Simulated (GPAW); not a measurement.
# Fe (P6_3/mmc) in GPAW: a series of runs, part 2 of 2

GPAW 26.7.0.

### Step 3. Relaxation of cell and atoms, PBEsol+D3, collinear spin, ferromagnetic start

File run.py:

```python
from ase import Atoms
from ase.calculators.mixing import SumCalculator
from ase.filters import FrechetCellFilter
from ase.io import write
from ase.optimize import BFGS
from dftd3.ase import DFTD3
from gpaw import GPAW, PW, setup_paths

setup_paths.insert(0, '.')

atoms = Atoms(['Fe', 'Fe'],
              cell=[[2.4341575853, 0.0, 0.0],
                    [-1.2170787927, 2.1080423057, 0.0],
                    [0.0, 0.0, 3.84193447]],
              scaled_positions=[[0.6666666667, 0.3333333333, 0.75],
                                [0.3333333333, 0.6666666667, 0.25]],
              pbc=True)
atoms.set_initial_magnetic_moments([3.0, 3.0])

calc = GPAW(mode=PW(600),
            xc='PBEsol',
            kpts={'size': (9, 9, 5), 'gamma': True},
            occupations={'name': 'fermi-dirac', 'width': 0.05},
            nbands=19,
            convergence={'density': 1e-05, 'forces': 0.0001},
            maxiter=150,
            txt='gpaw.txt')
atoms.calc = SumCalculator([calc, DFTD3(method='pbesol', damping='d3zero')])
opt = BFGS(FrechetCellFilter(atoms), trajectory='relax.traj', logfile='-')
done = opt.run(fmax=0.02, steps=60)
calc.write('gs.gpw')
write('result.traj', atoms)
print('Converged:', done)
print('Cell:', atoms.cell.cellpar().round(4))
print('Volume:', round(atoms.get_volume(), 4))
print(atoms.get_scaled_positions().round(5))
```

Potentials or basis: PAW data sets generated in the run's folder for this functional, pw.

The run is started by

```sh
$ gpaw-setup -f PBEsol Fe
$ OMP_NUM_THREADS=1 python run.py
```

Hardware: 1 thread of Arm Neoverse V2, shared host.

The run converged. Its results:

| Quantity | Value |
| --- | --- |
| Free energy | -19.9971 eV |
| Relaxed volume | 9.75 Å³/atom |
| Relaxed cell | a = 2.422 Å, b = 2.422 Å, c = 3.839 Å, α = 90.00°, β = 90.00°, γ = 120.00° |
| Space group after relaxing (to 0.05 Å) | P6_3/mmc (No. 194) |
| Energy gained by relaxing | 1.2 meV/atom |
| Ionic steps | 5 |
| Pressure after relaxing | 0.0 GPa |
| Band gap on the k mesh | none (metal or under the smearing width) |
| Net moment | 0.00 μB per cell |
| Dispersion energy per atom | -0.296 eV |

The path:
```tsv
step	energy change (eV)	largest force (eV/Å)	pressure (GPa)	volume (Å³)
1	0.0000	0.0000	-3.43	19.71
2	-0.0016	0.0000	-1.97	19.63
3	-0.0024	0.0000	0.14	19.50
4	-0.0024	0.0000	0.11	19.50
5	-0.0025	0.0000	0.00	19.51
```

Final structure:
```
Fe
1.0
     2.42223    0.00000    0.00000
    -1.21111    2.09771    0.00000
     0.00000    0.00000    3.83924
Fe
2
Cartesian
  1.2111 0.6992 2.8794
  0.0000 1.3985 0.9598
```

Levels at points of the mesh, in eV from the Fermi level:
Spin up:
```csv
k point,band 4,band 5,band 6,band 7,band 8,band 9,band 10,band 11,band 12,band 13
"(0.00, 0.00, 0.00)",-1.84,-1.71,-1.34,-1.34,-0.94,-0.94,0.32,0.72,0.72,9.11
```
Spin down:
```csv
k point,band 6,band 7,band 8,band 9,band 10,band 11
"(0.00, 0.00, 0.00)",-1.34,-1.34,-0.94,-0.94,0.32,0.72
```

Caveat: each step starts from the last one's moments, so a moment once lost doesn't come back; the starting moments collapsed, and a magnetic state may lie lower; the real-space grid changes only in steps as the cell moves; pairwise dispersion overbinds metals, which lowers pressure and volume.

### Step 4. Relaxation of cell and atoms, PBEsol+D3(BJ), collinear spin, ferromagnetic start

Changes to run.py since step 3:

```diff
@@ -27,3 +27,3 @@
             txt='gpaw.txt')
-atoms.calc = SumCalculator([calc, DFTD3(method='pbesol', damping='d3zero')])
+atoms.calc = SumCalculator([calc, DFTD3(method='pbesol', damping='d3bj')])
 opt = BFGS(FrechetCellFilter(atoms), trajectory='relax.traj', logfile='-')
```

The run is started by

```sh
$ gpaw-setup -f PBEsol Fe
$ OMP_NUM_THREADS=1 python run.py
```

The run converged. Its results:

* Free energy: -20.1776 eV
* Relaxed volume: 9.75 Å³/atom
* Relaxed cell: a = 2.422 Å, b = 2.422 Å, c = 3.837 Å, α = 90.00°, β = 90.00°, γ = 120.00°
* Space group after relaxing (to 0.05 Å): P6_3/mmc (No. 194)
* Energy gained by relaxing: 1.3 meV/atom
* Ionic steps: 5
* Pressure after relaxing: 0.0 GPa
* Band gap on the k mesh: none (metal or under the smearing width)
* Net moment: 0.00 μB per cell
* Dispersion energy per atom: -0.387 eV

Step by step:
| step | energy change (eV) | largest force (eV/Å) | pressure (GPa) | volume (Å³) |
| --- | --- | --- | --- | --- |
| 1 | 0.0000 | 0.0000 | -3.63 | 19.71 |
| 2 | -0.0017 | 0.0000 | -2.08 | 19.62 |
| 3 | -0.0026 | 0.0000 | 0.11 | 19.49 |
| 4 | -0.0026 | 0.0000 | 0.09 | 19.49 |
| 5 | -0.0026 | 0.0000 | -0.01 | 19.50 |

Final structure:
```
Fe
1.0
     2.42220    0.00000    0.00000
    -1.21110    2.09769    0.00000
     0.00000    0.00000    3.83706
Fe
2
Direct
  0.66667 0.33333 0.75000
  0.33333 0.66667 0.25000
```

Levels at points of the mesh, in eV from the Fermi level:
Spin up:
```
           k point  band 6  band 7  band 8  band 9  band 10  band 11
(0.00, 0.00, 0.00)   -1.34   -1.34   -0.95   -0.95     0.33     0.72
```
Spin down:
```csv
k point,band 4,band 5,band 6,band 7,band 8,band 9,band 10,band 11,band 12,band 13
"(0.00, 0.00, 0.00)",-1.84,-1.71,-1.34,-1.34,-0.95,-0.95,0.33,0.72,0.72,9.13
```

Caveat: each step starts from the last one's moments, so a moment once lost doesn't come back; the starting moments collapsed, and a magnetic state may lie lower; the real-space grid changes only in steps as the cell moves; pairwise dispersion overbinds metals, which lowers pressure and volume.

### Step 5. Relaxation of cell and atoms, PBEsol+D3(BJ)+ATM, collinear spin, ferromagnetic start

Changes to run.py since step 4:

```diff
@@ -27,3 +27,3 @@
             txt='gpaw.txt')
-atoms.calc = SumCalculator([calc, DFTD3(method='pbesol', damping='d3bj')])
+atoms.calc = SumCalculator([calc, DFTD3(damping='d3bj', params_tweaks=dict(method='pbesol', atm=True))])
 opt = BFGS(FrechetCellFilter(atoms), trajectory='relax.traj', logfile='-')
```

The run is started by

```sh
$ gpaw-setup -f PBEsol Fe
$ OMP_NUM_THREADS=1 python run.py
```

Hardware: 1 thread of Arm Neoverse V2, shared host.

The run converged. Its results:

* Free energy: -20.0885 eV
* Relaxed volume: 9.79 Å³/atom
* Relaxed cell: a = 2.426 Å, b = 2.426 Å, c = 3.842 Å, α = 90.00°, β = 90.00°, γ = 120.00°
* Space group after relaxing (to 0.05 Å): P6_3/mmc (No. 194)
* Energy gained by relaxing: 0.5 meV/atom
* Ionic steps: 5
* Pressure after relaxing: 0.0 GPa
* Band gap on the k mesh: none (metal or under the smearing width)
* Net moment: 0.00 μB per cell
* Dispersion energy per atom: -0.341 eV

The path:
```tsv
step	energy change (eV)	largest force (eV/Å)	pressure (GPa)	volume (Å³)
1	0.0000	0.0000	-2.21	19.71
2	-0.0007	0.0000	-1.26	19.66
3	-0.0011	0.0000	0.13	19.57
4	-0.0011	0.0000	0.12	19.57
5	-0.0011	0.0000	0.00	19.58
```

Final structure:
```yaml
crystal:
  lattice:
    - [2.42575, 0.00000, 0.00000]
    - [-1.21288, 2.10077, 0.00000]
    - [0.00000, 0.00000, 3.84236]
  atoms:
    - { symbol: Fe, position: [0.66667, 0.33333, 0.75000] }
    - { symbol: Fe, position: [0.33333, 0.66667, 0.25000] }
```

Levels at points of the mesh, in eV from the Fermi level:
Spin up:
| k point | band 5 | band 6 | band 7 | band 8 | band 9 | band 10 | band 11 | band 12 |
| --- | --- | --- | --- | --- | --- | --- | --- | --- |
| (0.00, 0.00, 0.00) | -1.69 | -1.33 | -1.33 | -0.94 | -0.94 | 0.33 | 0.72 | 0.72 |
Spin down:
```csv
k point,band 5,band 6,band 7,band 8,band 9,band 10,band 11,band 12
"(0.00, 0.00, 0.00)",-1.69,-1.33,-1.33,-0.94,-0.94,0.33,0.72,0.72
```

Caveat: each step starts from the last one's moments, so a moment once lost doesn't come back; the starting moments collapsed, and a magnetic state may lie lower; the real-space grid changes only in steps as the cell moves; pairwise dispersion overbinds metals, which lowers pressure and volume.

### Step 6. Relaxation of cell and atoms, PBEsol+D4, collinear spin, ferromagnetic start

Changes to run.py since step 5:

```diff
@@ -5,3 +5,3 @@
 from ase.optimize import BFGS
-from dftd3.ase import DFTD3
+from dftd4.ase import DFTD4
 from gpaw import GPAW, PW, setup_paths
@@ -27,3 +27,3 @@
             txt='gpaw.txt')
-atoms.calc = SumCalculator([calc, DFTD3(damping='d3bj', params_tweaks=dict(method='pbesol', atm=True))])
+atoms.calc = SumCalculator([calc, DFTD4(method='pbesol')])
 opt = BFGS(FrechetCellFilter(atoms), trajectory='relax.traj', logfile='-')
```

Potentials or basis: PAW data sets generated in the run's folder for this functional, pw.

The run is started by

```sh
$ gpaw-setup -f PBEsol Fe
$ OMP_NUM_THREADS=1 python run.py
```

The run converged. Its results:

* Free energy: -19.8738 eV
* Relaxed volume: 9.83 Å³/atom
* Relaxed cell: a = 2.429 Å, b = 2.429 Å, c = 3.846 Å, α = 90.00°, β = 90.00°, γ = 120.00°
* Space group after relaxing (to 0.05 Å): P6_3/mmc (No. 194)
* Energy gained by relaxing: 0.2 meV/atom
* Ionic steps: 4
* Pressure after relaxing: 0.1 GPa
* Band gap on the k mesh: none (metal or under the smearing width)
* Net moment: 0.00 μB per cell
* Dispersion energy per atom: -0.232 eV

Stress tensor (GPa, compression positive):
```
0.07 0.00 0.00
0.00 0.07 0.00
0.00 0.00 0.28
```

Step by step:
| step | energy change (eV) | largest force (eV/Å) | pressure (GPa) | volume (Å³) |
| --- | --- | --- | --- | --- |
| 1 | 0.0000 | 0.0000 | -0.80 | 19.71 |
| 2 | -0.0002 | 0.0000 | -0.46 | 19.69 |
| 3 | -0.0003 | 0.0000 | 0.19 | 19.65 |
| 4 | -0.0004 | 0.0000 | 0.14 | 19.66 |

Final structure:
```cif
data_structure
_symmetry_space_group_name_H-M 'P 1'
_symmetry_Int_Tables_number 1
_cell_length_a 2.4293
_cell_length_b 2.4293
_cell_length_c 3.8461
_cell_angle_alpha 90.000
_cell_angle_beta 90.000
_cell_angle_gamma 120.000
_cell_volume 19.66
loop_
_atom_site_label
_atom_site_type_symbol
_atom_site_fract_x
_atom_site_fract_y
_atom_site_fract_z
_atom_site_occupancy
Fe1 Fe 0.66667 0.33333 0.75000 1
Fe2 Fe 0.33333 0.66667 0.25000 1
```

Levels at points of the mesh, in eV from the Fermi level:
Spin up:
```
           k point  band 6  band 7  band 8  band 9  band 10  band 11
(0.00, 0.00, 0.00)   -1.32   -1.32   -0.94   -0.94     0.33     0.72
```
Spin down:
```
           k point  band 4  band 5  band 6  band 7  band 8  band 9  band 10  band 11  band 12  band 13
(0.00, 0.00, 0.00)   -1.82   -1.68   -1.32   -1.32   -0.94   -0.94     0.33     0.72     0.72     9.05
```

Caveat: each step starts from the last one's moments, so a moment once lost doesn't come back; the starting moments collapsed, and a magnetic state may lie lower; the real-space grid changes only in steps as the cell moves; pairwise dispersion overbinds metals, which lowers pressure and volume.
